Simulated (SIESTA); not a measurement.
## TePd: band structure with vdW-DF-cx

Crystal: TePd.

```xyz
4
Lattice="4.1521 0.0000 0.0000 -2.0760 3.5958 0.0000 0.0000 0.0000 5.6719" Properties=species:S:1:pos:R:3 pbc="T T T"
Te    2.0761    1.1986    4.2539
Te    0.0000    2.3972    1.4180
Pd    0.0000    0.0000    2.8359
Pd    0.0000    0.0000    0.0000
```

```
Program             : SIESTA 5.4.2
Task                : band structure
Functional          : vdW-DF-cx
Potentials or basis : PseudoDojo 0.4 standard (PBE files)
Basis               : DZP (energy shift 0.003 Ry; two zetas on semicore shells)
Grid cutoff         : 800 Ry
Energy shift        : 0.003 Ry
k mesh              : 7 × 7 × 5
Occupations         : fermi-dirac, width 0.05 eV
Spin                : no spin polarisation
```

```yaml
Pressure: 3.6 GPa
Band_gap_on_the_k_mesh: none (metal or under the smearing width)
```

Stress tensor (GPa, compression positive):
```
3.70 0.00 0.00
0.00 3.70 0.00
0.00 0.00 3.32
```

Levels at the corners of the path, in eV from the Fermi level:
```
point  band 31  band 32  band 33  band 34  band 35  band 36  band 37  band 38
    Γ    -1.10    -1.10    -0.40     0.48     1.69     1.69     2.63     3.67
    M    -2.44    -2.28    -2.26    -1.67     0.77     2.15     3.95     4.26
    K    -2.36    -2.27    -1.19    -1.19    -0.53    -0.53     3.02     6.11
    Γ    -1.10    -1.10    -0.40     0.48     1.69     1.69     2.63     3.67
    A    -1.89    -1.89     0.81     0.81     0.81     0.81     4.57     4.57
    L    -2.72    -2.72    -0.49    -0.49     0.39     0.39     3.47     3.47
    H    -2.42    -2.42    -2.06    -2.06     2.02     2.02     5.55     5.55
    A    -1.89    -1.89     0.81     0.81     0.81     0.81     4.57     4.57
    L    -2.72    -2.72    -0.49    -0.49     0.39     0.39     3.47     3.47
    M    -2.44    -2.28    -2.26    -1.67     0.77     2.15     3.95     4.26
    K    -2.36    -2.27    -1.19    -1.19    -0.53    -0.53     3.02     6.11
    H    -2.42    -2.42    -2.06    -2.06     2.02     2.02     5.55     5.55
```

Run time: 6.5 min on 1 thread of Intel(R) Xeon(R) Processor @ 2.50GHz (Skylake/Cascade Lake) (shared host), peak memory 0.65 GiB.

Caveat: the potentials were made for another functional, which shifts forces and pressure; spin-orbit coupling is left out, which moves the levels of the heavy elements; the basis of atomic orbitals isn't converged, which shifts pressures, moduli and gaps.
